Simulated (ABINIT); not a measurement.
**InRh: single point with PBE**

InRh:

```
CELL_PARAMETERS angstrom
3.23657 0.00000 0.00000
0.00000 3.23657 0.00000
0.00000 0.00000 3.23657
ATOMIC_POSITIONS crystal
In 0.50000 0.50000 0.50000
Rh 0.00000 0.00000 0.00000
```

The cell isn't the ideal one: cell relaxed.

| Item | Value |
| --- | --- |
| Program | ABINIT 10.8.3 (patched build) |
| Task | single point |
| Functional | PBE |
| Potentials or basis | JTH PAW PBE v2.0 |
| Cutoff | 599 eV |
| k mesh | 6 × 6 × 6 |
| Occupations | fermi-dirac, width 0.05 eV |
| Spin | no spin polarisation |
| Fine-grid cutoff | 1197.3 eV |

```yaml
Pressure: -0.1 GPa
Band_gap_on_the_k_mesh: none (metal or under the smearing width)
Valence_electrons_inside_the_program's_atomic_spheres: In 11.25; Rh 14.95
```

Levels at points of the mesh, in eV from the Fermi level:
```tsv
k point	band 11	band 12	band 13	band 14	band 15	band 16	band 17	band 18	band 19
(0.00, 0.00, 0.00)	-3.16	-3.16	-1.13	-1.13	-1.13	4.57	4.57	4.57	10.51
(0.50, 0.00, 0.00)	-5.87	-3.15	-2.44	-2.44	-1.23	0.08	10.08	10.47	10.47
(0.50, 0.50, 0.00)	-2.81	-2.15	-2.15	-1.66	-1.66	-0.46	2.75	3.53	9.79
(0.50, 0.50, 0.50)	-4.49	-4.49	-0.40	-0.40	0.20	4.28	4.28	4.28	5.54
```

It took 36 s on 1 thread of Intel(R) Xeon(R) Processor @ 2.50GHz (Skylake/Cascade Lake), with other jobs on the host, peak memory 0.11 GiB.
